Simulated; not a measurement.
## Several inputs for AlCl3 with hydrogen replacing Cl

Cell: a supercell of AlCl3 (space group C2/m) built from a structure deposited in the COD, with all atoms left at the host's positions.

```
Al H Cl
1.0
    -1.92533   10.23400    5.83875
    -1.92533  -10.23400    5.83875
     7.83933    0.00000   -5.83875
Al H Cl
8 1 23
Direct
  0.08310 0.41690 0.50000
  0.58310 0.91690 0.50000
  0.58310 0.41690 0.00000
  0.08310 0.91690 0.00000
  0.41690 0.08310 0.50000
  0.91690 0.58310 0.50000
  0.91690 0.08310 0.00000
  0.41690 0.58310 0.00000
  0.60105 0.42235 0.24820
  0.10104 0.92236 0.24820
  0.10104 0.42235 0.74820
  0.60105 0.92236 0.74820
  0.57764 0.39896 0.75180
  0.07765 0.89895 0.75180
  0.07765 0.39896 0.25180
  0.57764 0.89895 0.25180
  0.39896 0.57764 0.75180
  0.89895 0.07765 0.75180
  0.89895 0.57764 0.25180
  0.39896 0.07765 0.25180
  0.42235 0.60105 0.24820
  0.92236 0.10104 0.24820
  0.92236 0.60105 0.74820
  0.42235 0.10104 0.74820
  0.22050 0.22050 0.21470
  0.72050 0.72050 0.21470
  0.72050 0.22050 0.71470
  0.22050 0.72050 0.71470
  0.77950 0.77950 0.78530
  0.27950 0.27950 0.78530
  0.27950 0.77950 0.28530
  0.77950 0.27950 0.28530
```

Atom numbers follow the list; atoms alike are taken as one site, whose name carries the number of the first.

Reference run. Level of theory: DFT, PBE, plane waves and PAW, scalar-relativistic, 420 eV cutoff, Γ-centred 3×3×3 k-points, Fermi–Dirac smearing 0.01 eV.

It gives V_zz (10²¹ V/m²) Cl19 -12.71 (η 0.51), Al6 0.90 (η 0.08), among others. Each of these runs changes the input as listed (caps on SCF iterations aside):

A. scf.occupations.method: fermi_dirac → cold; scf.occupations.width: 0.01 → 0.005; total_charge: not typed → -1
B. basis.ecutwfc: not typed → 600 eV; scf.algorithm: not typed → density_mixing; scf.n_extra_bands: not typed → 4

(1) Which of these changes matter for the gradients?

Results:

(1) 

```csv
run,Cl19 V_zz (η),Al6 V_zz (η),"largest change of a gradient tensor, all atoms",note
A,-10.96 (0.34),0.36 (0.48),2.99,converged; cell charge -1 on a uniform background; no gap left; odd number of electrons without spin polarisation
B,-12.71 (0.51),0.90 (0.08),0.00,converged
```

Run A moves them most, on Cl30 (V_zz from -12.06 to -10.85); against its own size the tensor moves most on Al3 among sites above 0.3 (by 0.55, V_zz from 0.89 to 0.35).

Run A changes scf.occupations, total_charge together, so the table can't tell their shares apart.

On the reference run: The defect repeats with the cell of 32 atoms, so it feels its images: sites between two images don't show the values beside a lone defect, and zeros or small values of η there can come from the images' arrangement. Al and Cl carry a gradient in the pure host already, so the values there aren't the defect's effect alone. The neighbours have not yet relaxed around the defect (largest force 1.7 eV/Å), so a real crystal will differ.

Time and hardware: 3 timed runs behind this (inputs of 32 atoms) took 1.7 to 3.7 min of wall time each, on one thread of Intel Xeon 6975P-C (Granite Rapids). Launch command: `dft run input.yaml --threads 1 --pin off --max-ram 3072MiB --backend cpu --events-out ev --progress --plain --runs-dir out`. The machines were shared with other jobs. The program was a development build.
